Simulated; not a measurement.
**CsHgCl3: the cell at several levels of theory**

An exercise on one series of results from a longer session: the logs are not shown, and one member is left open.

The runs shown are made with an electronic-structure code. PAW datasets, plane waves, zero pressure. No spin polarisation and no zero-point or thermal motion.

### The system as given

It is cubic, Pm-3m (No. 221); conventional cell a = 5.440 Å, 32.20 Å³ an atom. Around Cs lie 12 Cl at 3.85 Å; around Hg lie 6 Cl at 2.72 Å; around Cl lie 2 Hg at 2.72 Å and 4 Cs at 3.85 Å.

Structure file:

Space group Pm-3m (No. 221). a = 5.440 Å, b = 5.440 Å, c = 5.440 Å, α = 90.00°, β = 90.00°, γ = 90.00°
```tsv
atom	site	symmetry	x	y	z
Cs	1a	m-3m	0.0000	0.0000	0.0000
Hg	1b	m-3m	0.5000	0.5000	0.5000
Cl	3c	4/mm.m	0.0000	0.5000	0.5000
```

Set-up of the first run:

Contents of input.yaml:

```yaml
crystal:
  lattice:
    - [5.44, 0.0, 0.0]
    - [0.0, 5.44, 0.0]
    - [0.0, 0.0, 5.44]
  atoms:
    - { symbol: Cs, position: [0.0, 0.0, 0.0] }
    - { symbol: Hg, position: [0.5, 0.5, 0.5] }
    - { symbol: Cl, position: [0.0, 0.5, 0.5] }
    - { symbol: Cl, position: [0.5, 0.0, 0.5] }
    - { symbol: Cl, position: [0.5, 0.5, 0.0] }
kpoints:
  mp_grid: { grid: [4, 4, 4] }
hamiltonian:
  xc: pbe
scf:
  occupations: { method: fermi_dirac, width: 0.02 }
relax:
  f_tol: 0.005
  cell: {}
```

Launch:

```sh
dft run input.yaml --threads 2 --pin off --max-ram 29491MiB --backend cpu --events-out ev --progress --plain --runs-dir out
```

Among the steps run: Relaxing with PBE; Relaxation with r2SCAN; Relaxing with PBEsol; Relaxation with LDA.

One table of the session follows, with a row left open; its other results are not shown here.

It belongs to the step «The cells side by side». 

| level | a (Å) | volume (Å³/atom) |
| --- | --- | --- |
| PBE | 5.395 | 31.408 |
| r2SCAN | 5.322 | 30.156 |
| PBEsol | ? | ? |
| LDA | 5.180 | 27.804 |

Q: Estimate the row for PBEsol from the others.

The run gave: a (Å): 5.268; volume (Å³/atom): 29.236. In the column «a (Å)» it lies between LDA (5.180) and r2SCAN (5.322).

In words: The first relaxation changed the volume by -2.5 % from the start. LDA gives the smallest cell and PBE the largest; they differ by 13.0 % in volume, a mean of 4.1 % in length.

Wall time of the runs with 5 atoms in the input: PBE relaxation, 4.8 s; LDA relaxation, 5.4 s; PBEsol relaxation, 5.9 s; r2SCAN relaxation, 12 s. They ran on 2 threads of AMD EPYC 7R13 (Zen 3). The times give a sense of scale, and aren't a controlled comparison. The hosts were shared with other jobs. The program was a development build.
